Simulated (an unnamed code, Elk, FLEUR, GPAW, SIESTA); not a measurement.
**Fitting the PBEsol energy curve of TiC**

```cif
data_structure
_symmetry_space_group_name_H-M 'P 1'
_symmetry_Int_Tables_number 1
_cell_length_a 3.0628
_cell_length_b 3.0628
_cell_length_c 3.0628
_cell_angle_alpha 60.000
_cell_angle_beta 60.000
_cell_angle_gamma 60.000
_cell_volume 20.32
loop_
_atom_site_label
_atom_site_type_symbol
_atom_site_fract_x
_atom_site_fract_y
_atom_site_fract_z
_atom_site_occupancy
Ti1 Ti 0.00000 0.00000 0.00000 1
C1 C 0.50000 0.50000 0.50000 1
```

The cell is a database's computed one, not the measured one.

The cell was scaled at fixed shape and fractions and run with SIESTA, files PseudoDojo sr-pbesol-0.4.1-standard, DZP (energy shift 0.003 Ry; two zetas on semicore shells); PBEsol, k mesh 11 × 11 × 11 on the cell of 2 atoms, fermi-dirac occupations of 0.05 eV, no spin polarisation, no spin-orbit coupling. Energies are those that the program minimises, any entropy of the smearing included. For a metal such a mesh isn't converged to the digits shown.

| V (Å³/atom) | energy over the lowest row (meV/atom) |
| --- | --- |
| 9.5485 | 14.13 |
| 9.7516 | 3.22 |
| 9.9548 | 0.00 |
| 10.1580 | 3.70 |
| 10.3611 | 13.61 |
| 10.5643 | ? |
| 10.7674 | 49.79 |

Task: Fit the third-order Birch-Murnaghan form, give V0, B0 and B′, and predict the energy left open.

Result: With y = (V0/V)^(2/3), E = E0 + (9 V0 B0/16) [(y - 1)³ B′ + (y - 1)² (6 - 4y)]. Least squares through the rows shown give V0 = 9.9445 Å³/atom, E0 = -0.01 meV, B0 = 268.2 GPa (1 eV/Å³ = 160.218 GPa) and B′ = 4.09, with a largest miss of 0.01 meV. At V = 10.5643 the form with these constants gives 29.17 meV; the run gave 29.18 meV an atom. Other set-ups at this level, from all their volumes (Å³/atom, GPa): Elk, all-electron APW+lo, large basis: V0 9.893, B0 268.1; FLEUR, all-electron, FLAPW: V0 9.891, B0 267.9; GPAW, PAW data sets generated for this functional: V0 9.950, B0 267.7; the unnamed code, all-electron LAPW, scalar-relativistic: V0 9.892, B0 267.9. Measured volume: 10.09 Å³/atom at 300 K (pmc:8230697, doi:10.3390/ma14123222), so the fit lies -1.4 % from it. The runs are for a static lattice.

Wall-clock times with 2 atoms in the input: PBEsol equation of state in the unnamed code, 63 s on one thread. Time covers all that its run computed. The hosts were shared, and the unnamed code was a development build.
